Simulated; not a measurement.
# TaF3: all-electron results

```
Ta F
1.0
     3.90120    0.00000    0.00000
     0.00000    3.90120    0.00000
     0.00000    0.00000    3.90120
Ta F
1 3
Cartesian
  0.0000 0.0000 0.0000
  1.9506 0.0000 0.0000
  0.0000 1.9506 0.0000
  0.0000 0.0000 1.9506
```

Atom numbers follow the list: Ta1, F2, F3, F4.

The geometry is COD entry 2311073, unchecked; take it as a test cell.

No spin–orbit coupling, which matters for the heavy atoms here.

Methods: DFT, LDA, all-electron LAPW, scalar-relativistic; DFT, LDA, PAW with the program's default frozen-core files, scalar-relativistic.

For LAPW: a Γ-centred 7×7×7 k mesh, Fermi–Dirac smearing of 0.03 eV, basis error target 1 meV/atom, no spin polarisation. PAW takes a cutoff of 420 eV at this cell (files made with PBE, cores remade for this functional). The runs share mesh, smearing and spin set-up. Values come from LAPW unless marked.

| Item | Value |
| --- | --- |
| Pressure at this cell | 15.52 GPa |
| Band gap | none: bands cross the Fermi level, a metal |
| Density of states at the Fermi level (0.2 eV bin) | 2.71 states/eV per cell |
| Löwdin charges (with 0.11 e of the cell spilling out of the atomic basis, so their sizes and signs hang on that basis) | Ta1 1.12, F2 -0.34 e |
| Bader charges (from the PAW run) | Ta1 +2.26, F2 -0.75 e |
| Volume per atom | 14.84 Å³ |

Cost: of two timed runs behind this (inputs of 4 atoms), the shorter took 25 s of wall time and the longer 27 s, on one thread of AMD EPYC 9R45 (Zen 5). Launch command: `dft run input.yaml --threads 1 --pin off --max-ram 4096MiB --backend cpu --events-out ev --progress --plain --runs-dir out`. The hosts were shared with other jobs. The program was a development build.
